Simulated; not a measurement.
Crystal: MnO.

```
Mn O
1.0
     3.37170    0.00000    0.00000
    -1.68585    2.91998    0.00000
     0.00000    0.00000    5.38550
Mn O
2 2
Cartesian
  1.6859 0.9733 2.7518
  0.0000 1.9467 0.0590
  1.6859 0.9733 4.7148
  0.0000 1.9467 2.0221
```

Measurements of this composition are mostly on another form, of space group No. 225.

Base run:

| Quantity | Value |
| --- | --- |
| Program | unnamed code |
| Functional | PBE |
| Potentials or basis | built-in PAW |
| Cutoff | 420 eV (not typed: the program's choice for these potentials) |
| k mesh | 9 × 9 × 5 |
| Occupations | fermi-dirac, width 0.05 eV |
| Spin | collinear spin, random start |
| Starting moments | [-4.2, 3.61, 0.0, 0.0] μB |

Its results: band gap on the k mesh none (metal or under the smearing width); pressure -0.4 GPa; largest force 0.082 eV/Å.

After a change of settings the same cell gave: band gap on the k mesh none (metal or under the smearing width); pressure -29.1 GPa; largest force 0.305 eV/Å. Which change was it?
A. spin from collinear spin, random start to collinear spin, antiferromagnetic start; moments at the start from [-4.2, 3.61, 0.0, 0.0] to [4.0, -4.0, 0.0, 0.0]
B. spin from collinear spin, random start to collinear spin, ferrimagnetic start; moments at the start from [-4.2, 3.61, 0.0, 0.0] to [4.0, -2.0, 0.0, 0.0]
C. spin from collinear spin, random start to no spin polarisation

C.

Caveats: semilocal functionals often make such compounds metallic where correlation or magnetic order opens a gap, which also shifts bond lengths; the pressure on the cell as given is tens of GPa (some runs).

Time and hardware: 4 timed runs behind this (PBE single point; inputs of 4 atoms) took 2.3 to 8.4 s of wall time each, on 2 threads of Arm Neoverse V2. Launch command: `dft run input.yaml --threads 2 --pin off --max-ram 5632MiB --backend cpu --events-out ev --progress --plain --runs-dir out`. The hosts were shared with other jobs. The program was a development build.
